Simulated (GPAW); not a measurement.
# Ca3BiN (Pm-3m) in GPAW: convergence with k mesh

Aim: find how far k mesh must go before the results for Ca3BiN settle, at PBE. This setting moves, with any that are tied to it; all else stays.

Program: GPAW 26.7.0. These are calculated values, not measurements. Logs are shortened: lines on timing, memory, paths and dates and some standing lists are left out, and cuts for length are marked. The log counts tension as positive stress, the text compression.

## (1) The crystal as given

It takes space group Pm-3m (No. 221, cubic). The conventional cell has a = 4.888 Å, b = 4.888 Å, c = 4.888 Å, α = 90.00°, β = 90.00°, γ = 90.00°. Around Bi (site symmetry m-3m) lie 12 Ca at 3.46 Å. Ca (site symmetry 4/mmm) has 2 N at 2.44 Å as nearest neighbours. N (site symmetry m-3m) is surrounded by 6 Ca at 2.44 Å.

## (2) With k mesh 2 × 2 × 2

File run.py:

```python
from ase.dft.bandgap import bandgap
from ase.io import read, write
from ase.units import GPa
from gpaw import GPAW, PW

atoms = read('POSCAR')

calc = GPAW(mode=PW(800),
            xc='PBE',
            kpts={'size': (2, 2, 2), 'gamma': True},
            occupations={'name': 'fermi-dirac', 'width': 0.05},
            nbands=41,
            convergence={'density': 1e-05, 'energy': 1e-05},
            maxiter=100,
            txt='gpaw.txt')
atoms.calc = calc
energy = atoms.get_potential_energy()
forces = atoms.get_forces()
stress = atoms.get_stress()
calc.write('gs.gpw')
write('result.traj', atoms)
print(f'Energy: {energy:.6f} eV')
print('Forces (eV/A):')
print(forces.round(4))
print('Stress (GPa):', (stress / GPa).round(3))
print('Fermi level:', round(calc.get_fermi_level(), 4), 'eV')
print(f'Gap: {bandgap(calc)[0]:.4f} eV, direct: {bandgap(calc, direct=True)[0]:.4f} eV')
```

File POSCAR:

```
Ca3BiN
1.0
    4.8884000000      0.0000000000      0.0000000000
    0.0000000000      4.8884000000      0.0000000000
    0.0000000000      0.0000000000      4.8884000000
Bi Ca N
1 3 1
Direct
    0.0000000000      0.0000000000      0.0000000000
    0.5000000000      0.5000000000      0.0000000000
    0.5000000000      0.0000000000      0.5000000000
    0.0000000000      0.5000000000      0.5000000000
    0.5000000000      0.5000000000      0.5000000000
```

Potentials or basis: GPAW PAW data sets (gpaw-data 1.2.1), pw.

Launch:

```sh
OMP_NUM_THREADS=1 python run.py
```

It took 19 s on 1 thread of Arm Neoverse V1, shared host; peak memory 0.22 GiB.

What came out:

- Free energy: -23.4941 eV
- Pressure: 1.9 GPa
- Band gap on the k mesh: 0.33 eV, direct

## (3) With k mesh 3 × 3 × 3

Edit run.py of step 2 so:

```diff
@@ -9,3 +9,3 @@
             xc='PBE',
-            kpts={'size': (2, 2, 2), 'gamma': True},
+            kpts={'size': (3, 3, 3), 'gamma': True},
             occupations={'name': 'fermi-dirac', 'width': 0.05},
```

POSCAR is that of step 2.

Potentials or basis: GPAW PAW data sets (gpaw-data 1.2.1), pw.

Launch:

```sh
OMP_NUM_THREADS=1 python run.py
```

Run time: 19 s. Hardware: 1 thread of Arm Neoverse V1, shared host; peak memory 0.22 GiB.

What came out:

```yaml
Free_energy: -24.1914 eV
Pressure: 1.1 GPa
Band_gap_on_the_k_mesh: 0.39 eV, direct
```

## (4) With k mesh 4 × 4 × 4

Edit run.py of step 3 so:

```diff
@@ -9,3 +9,3 @@
             xc='PBE',
-            kpts={'size': (3, 3, 3), 'gamma': True},
+            kpts={'size': (4, 4, 4), 'gamma': True},
             occupations={'name': 'fermi-dirac', 'width': 0.05},
```

POSCAR is that of step 3.

Launch:

```sh
OMP_NUM_THREADS=1 python run.py
```

It took 39 s on 1 thread of Arm Neoverse V1, shared host; peak memory 0.25 GiB.

It converged, with:

```yaml
Free_energy: -24.2753 eV
Pressure: 1.0 GPa
Band_gap_on_the_k_mesh: 0.40 eV, direct
```

## (5) With k mesh 5 × 5 × 5

Edit run.py of step 4 so:

```diff
@@ -9,3 +9,3 @@
             xc='PBE',
-            kpts={'size': (4, 4, 4), 'gamma': True},
+            kpts={'size': (5, 5, 5), 'gamma': True},
             occupations={'name': 'fermi-dirac', 'width': 0.05},
```

POSCAR is that of step 4.

Launch:

```sh
OMP_NUM_THREADS=1 python run.py
```

Wall time 40 s (1 thread of Arm Neoverse V1, shared host); peak memory 0.25 GiB.

It converged, with:

```yaml
Free_energy: -24.2953 eV
Pressure: 1.0 GPa
Band_gap_on_the_k_mesh: 0.40 eV, direct
```

## (6) With k mesh 6 × 6 × 6

Edit run.py of step 5 so:

```diff
@@ -9,3 +9,3 @@
             xc='PBE',
-            kpts={'size': (5, 5, 5), 'gamma': True},
+            kpts={'size': (6, 6, 6), 'gamma': True},
             occupations={'name': 'fermi-dirac', 'width': 0.05},
```

POSCAR is that of step 5.

Potentials or basis: GPAW PAW data sets (gpaw-data 1.2.1), pw.

Launch:

```sh
OMP_NUM_THREADS=1 python run.py
```

Wall time 73 s (1 thread of Arm Neoverse V1, shared host); peak memory 0.31 GiB.

Results (log left out):

```yaml
Free_energy: -24.3015 eV
Pressure: 1.0 GPa
Band_gap_on_the_k_mesh: 0.40 eV, direct
```

## (7) With k mesh 7 × 7 × 7

Edit run.py of step 6 so:

```diff
@@ -9,3 +9,3 @@
             xc='PBE',
-            kpts={'size': (6, 6, 6), 'gamma': True},
+            kpts={'size': (7, 7, 7), 'gamma': True},
             occupations={'name': 'fermi-dirac', 'width': 0.05},
```

POSCAR is that of step 6.

Potentials or basis: GPAW PAW data sets (gpaw-data 1.2.1), pw.

Launch:

```sh
OMP_NUM_THREADS=1 python run.py
```

gpaw.txt:

```text
__  _  _
 | _ |_)|_||  |
 |__||  | ||/\| - 26.7.0

Input parameters:
  mode=PW(ecut=800.0),
  convergence={'density': 1e-05, 'energy': 1e-05},
  kpts=MonkhorstPack(size=(7, 7, 7), gamma=True),
  maxiter=100,
  nbands=41,
  occupations=Occupations(name='fermi-dirac', width=0.05),
  xc=XC(name='PBE')

Diagonalizing LCAO Hamiltonian
Converting LCAO to pw mode
    .-----------.
   /|           |
  / |           |
 *  |           |
 |  |           |
 |Ca|   N       |
 |  .--Ca-------.
 | /           /
 |/     Ca    /
 Bi----------*

Atoms  # Å, Bohr magnetons
|   | symbol |        x |        y |        z |    initial magnetic moments |
|---|--------|----------|----------|----------|-----------------------------|
| 0 |     Bi | 0.000000 | 0.000000 | 0.000000 | ( 0.0000,  0.0000,  0.0000) |
| 1 |     Ca | 2.444200 | 2.444200 | 0.000000 | ( 0.0000,  0.0000,  0.0000) |
| 2 |     Ca | 2.444200 | 0.000000 | 2.444200 | ( 0.0000,  0.0000,  0.0000) |
| 3 |     Ca | 0.000000 | 2.444200 | 2.444200 | ( 0.0000,  0.0000,  0.0000) |
| 4 |      N | 2.444200 | 2.444200 | 2.444200 | ( 0.0000,  0.0000,  0.0000) |

Unit cell  # Å
| periodic |        x |        y |        z |  lengths |    angles |
|----------|----------|----------|----------|----------|-----------|
|      yes | 4.888400 | 0.000000 | 0.000000 | 4.888400 | 90.000000 |
|      yes | 0.000000 | 4.888400 | 0.000000 | 4.888400 | 90.000000 |
|      yes | 0.000000 | 0.000000 | 4.888400 | 4.888400 | 90.000000 |

Number of symmetries: 48
Symmetry operations  # r_c * U_cc + t_c -> r_c
|    | kind |            matrix            |
|----|------|------------------------------|
|  0 |  E   |  1, 0, 0,  0, 1, 0,  0, 0, 1 |
|  1 |  σ   |  1, 0, 0,  0, 1, 0,  0, 0,-1 |
|  2 |  σ   |  1, 0, 0,  0, 0, 1,  0, 1, 0 |
|  3 |  C4  |  1, 0, 0,  0, 0, 1,  0,-1, 0 |
|  4 |  C4  |  1, 0, 0,  0, 0,-1,  0, 1, 0 |
|  5 |  σ   |  1, 0, 0,  0, 0,-1,  0,-1, 0 |
|  6 |  σ   |  1, 0, 0,  0,-1, 0,  0, 0, 1 |
|  7 |  C2  |  1, 0, 0,  0,-1, 0,  0, 0,-1 |
|  8 |  σ   |  0, 1, 0,  1, 0, 0,  0, 0, 1 |
|  9 |  C2  |  0, 1, 0,  1, 0, 0,  0, 0,-1 |
| 10 |  C3  |  0, 1, 0,  0, 0, 1,  1, 0, 0 |
| 11 |  S6  |  0, 1, 0,  0, 0, 1, -1, 0, 0 |
| 12 |  S6  |  0, 1, 0,  0, 0,-1,  1, 0, 0 |
| 13 |  C3  |  0, 1, 0,  0, 0,-1, -1, 0, 0 |
| 14 |  C4  |  0, 1, 0, -1, 0, 0,  0, 0, 1 |
| 15 |  S4  |  0, 1, 0, -1, 0, 0,  0, 0,-1 |
| 16 |  C3  |  0, 0, 1,  1, 0, 0,  0, 1, 0 |
| 17 |  S6  |  0, 0, 1,  1, 0, 0,  0,-1, 0 |
| 18 |  σ   |  0, 0, 1,  0, 1, 0,  1, 0, 0 |
| 19 |  C4  |  0, 0, 1,  0, 1, 0, -1, 0, 0 |
| 20 |  C2  |  0, 0, 1,  0,-1, 0,  1, 0, 0 |
| 21 |  S4  |  0, 0, 1,  0,-1, 0, -1, 0, 0 |
| 22 |  S6  |  0, 0, 1, -1, 0, 0,  0, 1, 0 |
| 23 |  C3  |  0, 0, 1, -1, 0, 0,  0,-1, 0 |
| 24 |  S6  |  0, 0,-1,  1, 0, 0,  0, 1, 0 |
| 25 |  C3  |  0, 0,-1,  1, 0, 0,  0,-1, 0 |
| 26 |  C4  |  0, 0,-1,  0, 1, 0,  1, 0, 0 |
| 27 |  σ   |  0, 0,-1,  0, 1, 0, -1, 0, 0 |
| 28 |  S4  |  0, 0,-1,  0,-1, 0,  1, 0, 0 |
| 29 |  C2  |  0, 0,-1,  0,-1, 0, -1, 0, 0 |
| 30 |  C3  |  0, 0,-1, -1, 0, 0,  0, 1, 0 |
| 31 |  S6  |  0, 0,-1, -1, 0, 0,  0,-1, 0 |
| 32 |  C4  |  0,-1, 0,  1, 0, 0,  0, 0, 1 |
| 33 |  S4  |  0,-1, 0,  1, 0, 0,  0, 0,-1 |
| 34 |  S6  |  0,-1, 0,  0, 0, 1,  1, 0, 0 |
| 35 |  C3  |  0,-1, 0,  0, 0, 1, -1, 0, 0 |
| 36 |  C3  |  0,-1, 0,  0, 0,-1,  1, 0, 0 |
| 37 |  S6  |  0,-1, 0,  0, 0,-1, -1, 0, 0 |
| 38 |  σ   |  0,-1, 0, -1, 0, 0,  0, 0, 1 |
| 39 |  C2  |  0,-1, 0, -1, 0, 0,  0, 0,-1 |
| 40 |  σ   | -1, 0, 0,  0, 1, 0,  0, 0, 1 |
| 41 |  C2  | -1, 0, 0,  0, 1, 0,  0, 0,-1 |
| 42 |  C2  | -1, 0, 0,  0, 0, 1,  0, 1, 0 |
| 43 |  S4  | -1, 0, 0,  0, 0, 1,  0,-1, 0 |
| 44 |  S4  | -1, 0, 0,  0, 0,-1,  0, 1, 0 |
[... 95 lines left out ...]
    |    p |        |      -0.797 |    1.154 |
    |    d |        |       0.000 |    0.937 |

    Using partial waves for Ca as LCAO basis

  N:
    name:    Nitrogen
    Z:       7.0
    valence: 5
    core:    2
    charge:  0.0  # [|e|]
    compensation charges:
      type: gauss
      rc: 0.18  # [Å]
      lmax: 2
    cutoffs:
      filter: 1.11  # [Å]
      core: 0.96  # [Å]
    projectors
    | kind |    occ | energy [eV] | rcut [Å] |
    |------|--------|-------------|----------|
    |   2s |  2.000 |     -18.583 |    0.603 |
    |   2p |  3.000 |      -7.089 |    0.529 |
    |    s |        |       8.629 |    0.603 |
    |    p |        |      20.123 |    0.529 |
    |    d |        |       0.000 |    0.577 |

    Using partial waves for N as LCAO basis

Reference energy: -641862.712153  # eV

eigensolver:
  PPCG
  Converge bands: occupied
  niter=2

density mixing:
  MSR1-Mixer
  Pratt-step length: 0.05
  Maximum mixing coefficient: 0.75
  Old densities: 10
  SVD Regularization: 0.005
  Good broyden scale: 1.0
  Trust region scale: 1.0
  Backstep threshold: 4.0
  History deletion threshold: 6.0
  Fourier metric: weight=20.0, sigma=0.015

occupation numbers:
  Fermi-Dirac:
    width: 0.0500  # eV

poisson solver:
  ecut: 6400.0  # eV

xc functional:
  name: PBE with 2 nearest neighbor stencil

convergence criteria:
- Maximum integral of absolute [dens]ity change: 1e-05 electrons / valence electron
- Maximum [total energy] change in last 3 cyles: 1e-05 eV / valence electron
- Maximum integral of absolute [eigenst]ate change: 4e-08 eV^2 / valence electron
maximum number of iterations: 100

SCF iterations
|iter     | |      energy | eigst |  dens |
|---------|-|-------------|-------|-------|
|iter:   1| |  -26.774429 | +0.71 |       |
|iter:   2| |  -26.406457 | -0.77 | -1.11 |
|iter:   3| |  -24.326751 | -1.01 | -1.20 |
|iter:   4| |  -24.302750 | -2.64 | -1.51 |
|iter:   5| |  -24.301051 | -2.86 | -1.70 |
|iter:   6| |  -24.303400 | -3.99 | -2.40 |
|iter:   7| |  -24.303830 | -4.72 | -2.89 |
|iter:   8| |  -24.303854c| -5.84 | -3.59 |
|iter:   9| |  -24.303856c| -6.93 | -4.32 |
|iter:  10| |  -24.303856c| -7.87c| -4.87 |
|iter:  11| |  -24.303856c| -7.85c| -5.38c|

Converged in 11 steps
Energy contributions relative to reference atoms: (reference = -641862.712153)

Energy contributions:
  Kinetic:          27.564800
  Coulomb:         -16.587431
  Zero:             -3.093684
  External:          0.000000
  Xc:              -32.187468
  Entropy:          -0.000148
  Spinorbit:         0.000000
  ----------------------------
  Free energy:     -24.303930
  Extrapolated:    -24.303856

dipole moment: (-35.073709, -35.073709, -35.073709)  # |e|*Ang

Fermi level: 6.452
Eigenvalues  # (at kpt = [0.000, 0.000, 0.000])
| band index |      eig [eV] | occ [0-2] |
|------------|---------------|-----------|
|          0 |       -34.289 |     2.000 |
|        ... |               |           |
|         17 |        -6.062 |     2.000 |
|         18 |        -4.113 |     2.000 |
|         19 |         4.732 |     2.000 |
|         20 |         4.732 |     2.000 |
|         21 |         4.732 |     2.000 |
|         22 |         6.246 |     1.968 |
[... 8 lines left out ...]
|         31 |        10.394 |     0.000 |
|         32 |        10.394 |     0.000 |
|        ... |               |           |
|         40 |        13.796 |     0.000 |

Gap: 0.400 eV
Transition (v -> c):
  (s=0, k=0, n=24, [0.00, 0.00, 0.00]) -> (s=0, k=0, n=25, [0.00, 0.00, 0.00])
No difference between direct/indirect transitions

Forces  # eV/Ang
|        x |        y |       z |
|----------|----------|---------|
|  0.00000 |  0.00000 | 0.00000 |  # Bi   0
|  0.00000 |  0.00000 | 0.00000 |  # Ca   1
| -0.00000 |  0.00000 | 0.00000 |  # Ca   2
|  0.00000 | -0.00000 | 0.00000 |  # Ca   3
|  0.00000 |  0.00000 | 0.00000 |  # N    4

Stress tensor  # eV/Ang^3
|         x |         y |         z |
|-----------|-----------|-----------|
| -0.006035 |  0.000000 |  0.000000 |
|  0.000000 | -0.006035 |  0.000000 |
|  0.000000 |  0.000000 | -0.006035 |

# Writing to gs.gpw (mode='')
```

stdout:

```text
Energy: -24.303856 eV
Forces (eV/A):
[[ 0.  0.  0.]
 [ 0.  0.  0.]
 [-0.  0.  0.]
 [ 0. -0.  0.]
 [ 0.  0.  0.]]
Stress (GPa): [-0.967 -0.967 -0.967  0.     0.     0.   ]
Fermi level: 6.452 eV
Gap: 0.4004 eV, direct: 0.4004 eV
```

It took 74 s on 1 thread of Arm Neoverse V1, shared host; peak memory 0.31 GiB.

Results:

| Property | Result |
| --- | --- |
| Free energy | -24.3039 eV |
| Pressure | 1.0 GPa |
| Band gap on the k mesh | 0.40 eV, direct |

## (8) Summary

```csv
k mesh,"energy less the tightest run, at zero smearing (meV/atom)",pressure (GPa),gap on the mesh (eV),SCF cycles,CPU time (s),peak memory (GiB)
2 × 2 × 2,162.89,1.94,0.330,11,19,0.22
3 × 3 × 3,22.67,1.08,0.391,11,19,0.22
4 × 4 × 4,5.79,0.99,0.398,11,39,0.25
5 × 5 × 5,1.74,0.98,0.399,11,40,0.25
6 × 6 × 6,0.50,0.97,0.400,11,73,0.31
7 × 7 × 7,0.00,0.97,0.400,11,74,0.31
```

Against the tightest run, the energy stays within 1 meV/atom from 6 × 6 × 6 on; the pressure stays within 0.1 GPa from 4 × 4 × 4 on; the gap on the mesh stays within 0.01 eV from 3 × 3 × 3 on. Meshes of other sizes hit other points, so gaps and Fermi surfaces needn't settle smoothly. The tightest run that finished is the yardstick and may itself not be fully converged.

Caveats: spin-orbit coupling is left out, which as a rule narrows the gap of such compounds by several tenths of an eV; an odd mesh through Γ misses points on the zone boundary, where band edges often lie.
